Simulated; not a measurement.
## Ideal shear of a crystal plane in Al$_{3}$GaN$_{4}$

Method: DFT PBEsol, scalar-relativistic, plane waves, PAW. Settings: plane waves to 420 eV, k-mesh 5×7×2 (Γ-centred), Gaussian smearing 0.05 eV. No spin polarisation. Energies are free energies at this smearing, counted from the undisturbed cell; pressure is positive in compression.

The undisturbed cell (relaxed at this level; it needn't be the usual structure):

```
Al Ga N
1.0
    -5.04341    0.00000   -0.00011
     0.00000   -3.13007    0.00000
    -0.00647    0.00000   10.83598
Al Ga N
6 2 8
Direct
  0.49977 0.50000 0.70836
  0.49977 0.50000 0.20836
  0.99908 0.50000 0.04210
  0.99908 0.50000 0.54210
  0.99891 0.00000 0.79055
  0.99891 0.00000 0.29055
  0.50058 0.00000 0.95780
  0.50058 0.00000 0.45780
  0.88883 0.00000 0.95786
  0.88883 0.00000 0.45786
  0.87755 0.50000 0.70828
  0.87755 0.50000 0.20828
  0.37488 0.50000 0.04480
  0.37488 0.50000 0.54480
  0.37681 0.00000 0.78785
  0.37681 0.00000 0.28785
```

The cut lies on the cell's a–b face, a (0 0 1) plane (indices in the standard cell, whose axes needn't be the Cartesian ones shown) of area 15.79 Å², between layers 0.91 Å apart. Vector c is tilted by f times 1·a + 0·b (length 5.043 Å) with the atoms' Cartesian places fixed: one unrelaxed fault a cell. The traction is dγ/du, the slope of γ against the slip u in Å.

| f | γ (mJ/m²) | traction (GPa) |
| --- | --- | --- |
| 0.0000 | 0 | 0.0 |
| 0.1000 | 1817 | 67.4 |
| 0.2000 | 6140 | 96.5 |
| 0.3000 | 10549 | 76.6 |
| 0.4000 | 13638 | 41.1 |
| 0.5000 | 14542 | -7.5 |
| 0.6000 | 13047 | -45.8 |
| 0.7000 | 10248 | -67.2 |
| 0.8000 | 6074 | -95.7 |
| 0.9000 | 1795 | -66.5 |

**Question.** Read off the first barrier and the stress needed to climb it, and compare with Frenkel's sinusoid.

**Answer.** The traction changes sign between f = 0.400 and 0.500, so by linear interpolation the first maximum lies at f = 0.485, a slip of 2.44 Å, with γ ≈ 14568 mJ/m², which stands in for the unstable fault energy γ_us, and the steepest sampled slope before it is 96.5 GPa. A sinusoid γ = γ_us sin²(πu/λ) with its maximum there has λ = 4.89 Å and a largest slope πγ_us/λ = 93.6 GPa (1 mJ/m² per Å = 0.01 GPa).

**Question.** Is there a metastable fault on this line?

**Answer.** Apart from points where γ returns to about zero, no local minimum shows among the samples, so at this sampling the line offers no fault for a dislocation to split on; a fault can still lie off the line.

The cut is rigid; relaxing the faces lowers these energies and usually the stresses.

The gap closes along the scan, which can put kinks into the curve.

Cost: 10 runs of about 2.1 core-minutes in all, on Intel Xeon 6975P-C (Granite Rapids) (shared hosts).